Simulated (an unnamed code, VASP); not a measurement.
# LaCr2Si2C in two plane-wave programs, part 2 of 2

Aim: how closely do two programs agree when they are given the same cell, functional and k mesh? The cell is taken from a series of runs on this material, whose earlier steps may have relaxed, scaled, displaced or heated it; both programs get it as it stands.

VASP 6.6.1 and the unnamed code.

So far. Step 2 (unnamed code: single point, PBEsol): The run ends at a pressure of -9.41 GPa, with forces up to 1.0 eV/Å.

**3. VASP: single point, PBEsol**

Level of this step: VASP Kohn-Sham DFT of a periodic cell, PBEsol, VASP PAW PBE potentials, recommended, spin-polarised from a ferromagnetic start; plane waves and PAW (La, Cr_pv, Si, C) (VASP).

The same cell, functional, mesh and smearing now go to VASP, with its own data sets.

Lines of VASP's logs that name or quote its potential files are left out.

Contents of INCAR:

```
SYSTEM = LaCr2Si2C
ALGO = Normal ; EDIFF = 1E-6
ENCUT = 520 ; GGA = PS
ISIF = 2 ; ISMEAR = 0
ISPIN = 2 ; LASPH = .True.
LCHARG = .False. ; LMAXMIX = 6
LORBIT = 11 ; LREAL = .False.
LWAVE = .False. ; MAGMOM = 0 3 3 0 0 0
NBANDS = 36 ; NELM = 150
PREC = Accurate ; SIGMA = 0.1
```

Contents of POSCAR:

```
LaCr2Si2C
1.0
    4.0630000000      0.0000000000      0.0000000000
    0.0000000000      4.0630000000      0.0000000000
    0.0000000000      0.0000000000      5.4300000000
La Cr Si C
1 2 2 1
Direct
    0.0000000000      0.0000000000      0.0000000000
    0.0000000000      0.5000000000      0.5000000000
    0.5000000000      0.0000000000      0.5000000000
    0.5000000000      0.5000000000      0.7753029900
    0.5000000000      0.5000000000      0.2246970100
    0.0000000000      0.0000000000      0.5000000000
```

Contents of KPOINTS:

```
k-points
0
Gamma
  4 4 4
  0 0 0
```

The projector-augmented-wave data sets are La, Cr_pv, Si and C (PBE family, release 64).

Command:

```console
$ mpirun -np 1 vasp_std > vasp.out
```

Numbers of over 12 decimals in the logs are rounded to 6 here.

What it wrote:

```text
[banner, memory and clock lines left out]
POSCAR found type information on POSCAR LaCrSiC
 POSCAR found :  4 types and       6 ions
|                                                                             |
|                                                                             |
|     You enforced a specific xc type in the INCAR file but a different       |
|     [... a line on the potential file left out ...]
|     I HOPE YOU KNOW WHAT YOU ARE DOING!                                     |
|                                                                             |

 LDA part: xc-table for (Slater+PW92), standard interpolation
 POSCAR, INCAR and KPOINTS ok, starting setup
 FFT: planning ... GRIDC
 FFT: planning ... GRID_SOFT
 FFT: planning ... GRID
 WAVECAR not read
 entering main loop
N       E                     dE             d eps       ncg     rms          rms(c)
DAV:   1     0.437641757534E+03    0.43764E+03   -0.21801E+04  3264   0.179E+03
DAV:   2     0.895400210746E+01   -0.42869E+03   -0.39211E+03  2760   0.391E+02
DAV:   3    -0.537560215460E+02   -0.62710E+02   -0.57884E+02  3268   0.137E+02
DAV:   4    -0.583374214110E+02   -0.45814E+01   -0.43267E+01  4616   0.382E+01
DAV:   5    -0.585622384429E+02   -0.22482E+00   -0.22337E+00  4016   0.707E+00    0.357E+01
DAV:   6    -0.796417986612E+02   -0.21080E+02   -0.28705E+02  3948   0.930E+01    0.576E+01
DAV:   7    -0.484662694051E+02    0.31176E+02   -0.13728E+02  3584   0.844E+01    0.109E+01
DAV:   8    -0.500251279428E+02   -0.15589E+01   -0.19021E+01  4316   0.221E+01    0.566E+00
DAV:   9    -0.497735692489E+02    0.25156E+00   -0.10394E+00  4064   0.578E+00    0.337E+00
DAV:  10    -0.497403089427E+02    0.33260E-01   -0.32528E-01  4700   0.303E+00    0.197E+00
DAV:  11    -0.497331790831E+02    0.71299E-02   -0.25523E-02  4144   0.839E-01    0.126E+00
DAV:  12    -0.497307524435E+02    0.24266E-02   -0.17511E-02  3776   0.721E-01    0.358E-01
DAV:  13    -0.497309325689E+02   -0.18013E-03   -0.20583E-03  4668   0.275E-01    0.204E-01
DAV:  14    -0.497310933528E+02   -0.16078E-03   -0.53142E-04  4032   0.106E-01    0.131E-01
DAV:  15    -0.497311671211E+02   -0.73768E-04   -0.29958E-04  4584   0.856E-02    0.744E-02
DAV:  16    -0.497312335602E+02   -0.66439E-04   -0.30646E-04  4312   0.847E-02    0.340E-02
DAV:  17    -0.497312638273E+02   -0.30267E-04   -0.12354E-04  4776   0.545E-02    0.226E-02
DAV:  18    -0.497312727026E+02   -0.88753E-05   -0.37020E-05  4572   0.282E-02    0.105E-02
DAV:  19    -0.497312749361E+02   -0.22336E-05   -0.14006E-05  4568   0.183E-02    0.405E-03
DAV:  20    -0.497312751689E+02   -0.23281E-06   -0.18343E-06  2668   0.720E-03
   1 F= -.49731275E+02 E0= -.49720634E+02  d E =-.212817E-01  mag=     0.6273
```

Parts of OUTCAR (step 3):

```text
 ion  position               nearest neighbor table
   1  0.000  0.000  0.000-   6 2.71   6 2.71   4 3.12   5 3.12   4 3.12   5 3.12   4 3.12   5 3.12
                             4 3.12   5 3.12   2 3.39   2 3.39   3 3.39   3 3.39   3 3.39   3 3.39
   2  0.000  0.500  0.500-   6 2.03   6 2.03   4 2.52   5 2.52   4 2.52   5 2.52   3 2.87   3 2.87
                             3 2.87   3 2.87   1 3.39   1 3.39   1 3.39   1 3.39
   3  0.500  0.000  0.500-   6 2.03   6 2.03   4 2.52   4 2.52   5 2.52   5 2.52   2 2.87   2 2.87
                             2 2.87   2 2.87   1 3.39   1 3.39   1 3.39   1 3.39
   4  0.500  0.500  0.775-   5 2.44   3 2.52   2 2.52   3 2.52   2 2.52   5 2.99   1 3.12   1 3.12
                             1 3.12   1 3.12
   5  0.500  0.500  0.225-   4 2.44   3 2.52   2 2.52   3 2.52   2 2.52   4 2.99   1 3.12   1 3.12
                             1 3.12   1 3.12
   6  0.000  0.000  0.500-   2 2.03   3 2.03   2 2.03   3 2.03   1 2.71   1 2.71

The overall configuration has the point symmetry D_4h.

----------------------------------------------------------------------------------------

  volume of cell :      89.6383

  direct lattice vectors                    reciprocal lattice vectors
     4.063000000  0.000000000  0.000000000     0.246123554  0.000000000  0.000000000
     0.000000000  4.063000000  0.000000000     0.000000000  0.246123554  0.000000000
     0.000000000  0.000000000  5.430000000     0.000000000  0.000000000  0.184162063

 k-point    14 :       0.2500    0.0000    0.5000
  band No.  band energies     occupation
      1     -33.2820      1.00000
      2     -33.2807      1.00000
      3     -33.0776      1.00000
      4     -33.0714      1.00000
      5     -33.0694      1.00000
      6     -33.0531      1.00000
      7     -22.2199      1.00000
      8      -6.5119      1.00000
      9      -6.3391      1.00000
     10      -5.9625      1.00000
     11      -0.9931      1.00000
     12       0.9831      1.00000
     13       1.3522      1.00000
     14       5.5189      1.00000
     15       5.7528      1.00000
     16       6.3355      1.00000
     17       6.8077      1.00000
     18       6.8876      1.00000
     19       7.6081      1.00000
     20       7.7443      1.00000
     21       8.0530      1.00000
     22       8.5892      1.00000
     23       9.3602      0.98434
     24       9.7575      0.00026
     25      10.2554      0.00000
     26      10.5911      0.00000
     27      10.6072      0.00000
     28      11.1959      0.00000
     29      11.4858      0.00000
     30      11.8453      0.00000
     31      12.0965      0.00000
     32      12.1230      0.00000
     33      12.6869      0.00000
     34      12.7813      0.00000
     35      12.8536      0.00000

 k-point    15 :       0.5000    0.0000    0.5000
  band No.  band energies     occupation
      1     -33.2697      1.00000
      2     -33.2673      1.00000
      3     -33.0870      1.00000
      4     -33.0828      1.00000
      5     -33.0652      1.00000
      6     -33.0650      1.00000
      7     -22.2035      1.00000
      8      -6.6391      1.00000
      9      -6.4212      1.00000
     10      -5.9237      1.00000
     11      -0.4704      1.00000
     12       0.9849      1.00000
     13       1.6961      1.00000
     14       4.8109      1.00000
     15       5.5720      1.00000
     16       6.1862      1.00000
     17       6.6434      1.00000
     18       6.8944      1.00000
     19       6.9145      1.00000
     20       7.6735      1.00000
     21       7.7190      1.00000
     22       7.7191      1.00000
     23       9.1874      1.00000
     24       9.4050      0.93558
     25      10.2704      0.00000
     26      11.1729      0.00000
     27      11.2944      0.00000
     28      11.3694      0.00000
     29      11.4457      0.00000
     30      11.9766      0.00000
     31      12.1921      0.00000
     32      12.4082      0.00000
     33      12.7755      0.00000
     34      12.8098      0.00000
     35      12.8985      0.00000

 k-point    16 :       0.2500    0.2500    0.5000
  band No.  band energies     occupation
      1     -33.3248      1.00000
      2     -33.2258      1.00000
      3     -33.1225      1.00000
      4     -33.0738      1.00000
      5     -33.0564      1.00000
      6     -33.0329      1.00000
      7     -22.2042      1.00000
      8      -6.4362      1.00000
      9      -6.3065      1.00000
     10      -6.2204      1.00000
     11      -0.6472      1.00000
     12       1.0934      1.00000
     13       1.5264      1.00000
     14       4.7682      1.00000
     15       5.1709      1.00000
     16       5.8957      1.00000
     17       6.7969      1.00000
     18       7.3522      1.00000
     19       7.4282      1.00000
     20       7.6395      1.00000
     21       7.9172      1.00000
     22       8.0571      1.00000
     23       9.4338      0.86703
     24       9.5354      0.37237
     25      10.0481      0.00000
     26      10.5715      0.00000
     27      10.5847      0.00000
     28      11.2727      0.00000
     29      12.1360      0.00000
     30      12.1782      0.00000
     31      12.4170      0.00000
     32      12.6272      0.00000
     33      12.6912      0.00000
     34      12.7364      0.00000
     35      12.7774      0.00000

------------------------ aborting loop because EDIFF is reached ----------------------------------------

  FORCE on cell =-STRESS in cart. coord.  units (eV):
  Direction    XX          YY          ZZ          XY          YZ          ZX
  --------------------------------------------------------------------------------------
  augment   123.71637   123.71637   124.23057    -0.00000    -0.00000     0.00000
  -------------------------------------------------------------------------------------
  Total       -6.0519655     -6.0519655     -3.6239106      0.0000000      0.0000000     -0.0000000
  in kB     -108.1716745   -108.1716745    -64.7730846      0.0000000      0.0000000     -0.0000000
  external PRESSURE =     -93.7054779 kB  Pullay stress =       0.0000000 kB

 VOLUME and BASIS-vectors are now :
 -----------------------------------------------------------------------------
  energy-cutoff  :      520.00
  volume of cell :       89.64
      direct lattice vectors                 reciprocal lattice vectors
     4.063000000  0.000000000  0.000000000     0.246123554  0.000000000  0.000000000
     0.000000000  4.063000000  0.000000000     0.000000000  0.246123554  0.000000000
     0.000000000  0.000000000  5.430000000     0.000000000  0.000000000  0.184162063

 POSITION                                       TOTAL-FORCE (eV/Angst)
 -----------------------------------------------------------------------------------
      0.00000      0.00000      0.00000         0.000000      0.000000      0.000000
      0.00000      2.03150      2.71500         0.000000      0.000000      0.000000
      2.03150      0.00000      2.71500         0.000000      0.000000      0.000000
      2.03150      2.03150      4.20990         0.000000      0.000000     -1.032011
      2.03150      2.03150      1.22010         0.000000     -0.000000      1.032011
      0.00000      0.00000      2.71500         0.000000      0.000000      0.000000
 -----------------------------------------------------------------------------------
    total drift:                                0.000000     -0.000000     -0.000000

  FREE ENERGIE OF THE ION-ELECTRON SYSTEM (eV)
  ---------------------------------------------------
  free  energy   TOTEN  =       -49.7312751689 eV

  energy  without entropy=      -49.7099934431  energy(sigma->0) =      -49.72063431

 total charge
# of ion       s       p       d       f       tot
--------------------------------------------------
    1        2.034   5.638   0.816   0.180   8.668
    2        0.323   6.355   4.267   0.000  10.946
    3        0.323   6.355   4.267   0.000  10.946
    4        0.766   0.893   0.000   0.000   1.659
    5        0.766   0.893   0.000   0.000   1.659
    6        0.895   1.417   0.000   0.000   2.312
--------------------------------------------------
tot          5.107  21.552   9.350   0.180  36.189

 magnetization (x)
# of ion       s       p       d       f       tot
--------------------------------------------------
    1       -0.001  -0.003  -0.016  -0.001  -0.021
    2        0.001   0.002   0.373   0.000   0.377
    3        0.001   0.002   0.373   0.000   0.377
    4       -0.003  -0.011   0.000   0.000  -0.014
    5       -0.003  -0.011   0.000   0.000  -0.014
    6       -0.004  -0.039   0.000   0.000  -0.043
--------------------------------------------------
tot         -0.009  -0.058   0.729  -0.001   0.661

[... 2 further parts left out ...]
```

The run ends at a pressure of -9.37 GPa, with forces up to 1.0 eV/Å.

**4. Differences**

Known differences besides the potentials themselves: the data sets hold 51 valence electrons in the unnamed code (on its default PAW (the set named soft_2) files) and 47 in VASP; the cutoff is 420 eV in the unnamed code and 520 eV in VASP; the unnamed code makes its cores anew for this functional, VASP keeps those of its PBE data sets; site moments are counted in spheres of each program's own size. Total energies have different zeros and are not compared.

The two programs side by side:

```
          quantity  unnamed  VASP  difference
    pressure (GPa)   -9.41  -9.37       -0.03
 total moment (μB)    0.61   0.63       -0.02
moment on Cr2 (μB)    0.31   0.38       -0.07
moment on Cr3 (μB)    0.31   0.38       -0.07
```

Forces (eV/Å; atoms numbered as in POSCAR):

| atom | unnamed code x, y, z | VASP x, y, z |
| --- | --- | --- |
| La1 | 0.000, 0.000, 0.000 | 0.000, 0.000, 0.000 |
| Cr2 | 0.000, 0.000, 0.000 | 0.000, 0.000, 0.000 |
| Cr3 | 0.000, 0.000, 0.000 | 0.000, 0.000, 0.000 |
| Si4 | 0.000, 0.000, -1.030 | 0.000, 0.000, -1.032 |
| Si5 | 0.000, 0.000, 1.030 | 0.000, 0.000, 1.032 |
| C6 | 0.000, 0.000, 0.000 | 0.000, 0.000, 0.000 |

The forces differ by 0.8 meV/Å r.m.s., which is 0.2 % of the r.m.s. force of 0.344 eV/Å (both taken over all components).

**5. Outcome**

```yaml
r_m_s_force_difference_single_point_pbesol: 0.24 % of the r.m.s. force
```

In words: The r.m.s. force difference is 0.24 % of the r.m.s. force (single point, PBEsol), within the 3 % picked in this series as the mark of a large difference. The data sets hold unlike numbers of valence electrons (51 in the unnamed code and 47 in VASP), so part of the differences may come from the potentials. How closely two codes agree says nothing of how well the functional describes the real material.

[Lines on the potential files, build, host, timing and source positions are cut from VASP's logs without a mark.]

[Logs are printed without paths, hosts, clocks, repeated set-up lines and the standing remarks that a program may print on its own settings, such as how far it seeks lower states.]

[Hosts, paths, dates, database ids (printed as entryN), source tags and the programs' standing remarks are cut or masked in the printed files.]

[VASP runs that did not converge can be left out without a line of their own.]
